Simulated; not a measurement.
Relaxed structure of HF on the (111) surface of TaN, one molecule per 33.3 Å² (the molecule's atoms stand last):

```yaml
crystal:
  lattice:
    - [6.20149, 0.00000, 0.00000]
    - [-3.10075, 5.37065, 0.00000]
    - [0.00000, 0.00000, 24.32937]
  atoms:
    - { symbol: Ta, position: [0.16667, 0.33333, 0.32882] }
    - { symbol: Ta, position: [0.16667, 0.83333, 0.32882] }
    - { symbol: Ta, position: [0.66667, 0.33333, 0.32882] }
    - { symbol: Ta, position: [0.66667, 0.83333, 0.32882] }
    - { symbol: N, position: [0.33333, 0.16667, 0.38085] }
    - { symbol: N, position: [0.33333, 0.66667, 0.38085] }
    - { symbol: N, position: [0.83333, 0.16667, 0.38085] }
    - { symbol: N, position: [0.83333, 0.66667, 0.38085] }
    - { symbol: Ta, position: [0.50000, 0.50000, 0.43288] }
    - { symbol: Ta, position: [0.50000, 0.00000, 0.43288] }
    - { symbol: Ta, position: [0.00000, 0.50000, 0.43288] }
    - { symbol: Ta, position: [0.00000, 0.00000, 0.43288] }
    - { symbol: N, position: [0.68368, 0.34486, 0.48444] }
    - { symbol: N, position: [0.66201, 0.82887, 0.48516] }
    - { symbol: N, position: [0.15841, 0.34653, 0.48451] }
    - { symbol: N, position: [0.15612, 0.81023, 0.48463] }
    - { symbol: Ta, position: [0.81238, 0.65614, 0.54629] }
    - { symbol: Ta, position: [0.80876, 0.15359, 0.54408] }
    - { symbol: Ta, position: [0.31154, 0.65457, 0.55012] }
    - { symbol: Ta, position: [0.32541, 0.16097, 0.52896] }
    - { symbol: N, position: [0.98227, 0.48963, 0.58266] }
    - { symbol: N, position: [0.98910, 0.99500, 0.57758] }
    - { symbol: N, position: [0.48675, 0.49460, 0.58020] }
    - { symbol: N, position: [0.48649, 0.98990, 0.58020] }
    - { symbol: F, position: [0.15618, 0.16392, 0.68312] }
    - { symbol: H, position: [0.08311, 0.08503, 0.64938] }
```

Computed with DFT PBE+D3(BJ), scalar-relativistic, plane waves, PAW. Plane waves to 420 eV, a k mesh through Γ of 4×4×1 on the computed 26-atom cell and Gaussian smearing (0.10 eV); no spin polarisation. A dipole correction removes the field between periodic images along c.

The slab and the molecular layer are also computed alone at these places.

Problem. How does the adsorption energy per molecule split into interaction and deformation?

Solution. E_ads = -0.531 eV: interaction of the rigid parts -0.275 eV, deformation of the slab -0.289 eV, deformation of the molecule with its lateral interactions +0.034 eV.

Problem. How much charge moves across the plane at z = 14.99 Å, midway between slab and molecule?

Solution. No net charge (under 0.01 e); half the integral of |Δρ| is 0.14 e.

Problem. How does the density difference (whole less rigid parts, positive where electrons gather), summed over the plane, run along c?

Solution.
```tsv
z (Å)	Δρ (e/Å)
6.08	0.000
6.22	0.000
6.49	-0.001
6.62	-0.001
6.89	-0.001
7.03	-0.001
7.16	-0.001
7.43	0.000
7.57	0.001
7.84	0.002
7.97	0.002
8.11	0.002
8.38	0.000
8.52	0.000
8.65	0.000
8.92	0.000
9.06	0.000
9.33	-0.002
9.46	-0.001
9.60	0.000
9.87	0.001
10.00	0.000
10.27	-0.001
10.41	-0.001
10.54	-0.001
10.81	-0.001
10.95	-0.001
11.22	0.000
11.35	0.001
11.49	0.001
11.76	0.002
11.89	0.002
12.16	0.001
12.30	-0.001
12.44	-0.002
12.71	-0.004
12.84	-0.004
12.98	-0.003
13.25	-0.001
13.38	0.003
13.65	0.009
13.79	0.005
13.92	-0.006
14.19	-0.013
14.33	-0.008
14.60	-0.005
14.73	-0.004
14.87	-0.003
15.14	-0.003
15.27	-0.006
15.54	-0.018
15.68	-0.026
15.81	-0.029
16.08	-0.005
16.22	0.019
16.49	0.016
16.63	-0.013
16.76	-0.005
17.03	0.023
17.17	0.021
17.30	0.018
17.57	0.010
17.71	0.007
17.98	0.003
18.11	0.002
18.25	0.001
18.52	0.001
18.65	0.000
18.92	0.000
19.06	0.000
```

The reference crystal is the rock-salt form of TaN, which isn't its usual structure.

Wall times, where recorded: PBE+D3(BJ) cell relaxation (2 atoms), 6.8 s on 4 threads; PBE+D3(BJ) single point (3 runs, 2 to 26 atoms), 1.4 to 14 s each on 4 threads; PBE+D3(BJ) relaxation (4 runs, 2 to 26 atoms), 37 s to 6.4 min each on 1 to 4 threads. They ran on Arm Neoverse V1 or Intel Xeon 6975P-C (Granite Rapids), where recorded. Launch command of the longest: `dft run input.yaml --threads 4 --pin off --max-ram 10240MiB --backend cpu --events-out ev --progress --plain --runs-dir out`. The times give a sense of scale, and aren't a controlled comparison. Some hosts were shared with other jobs. The program was a development build.
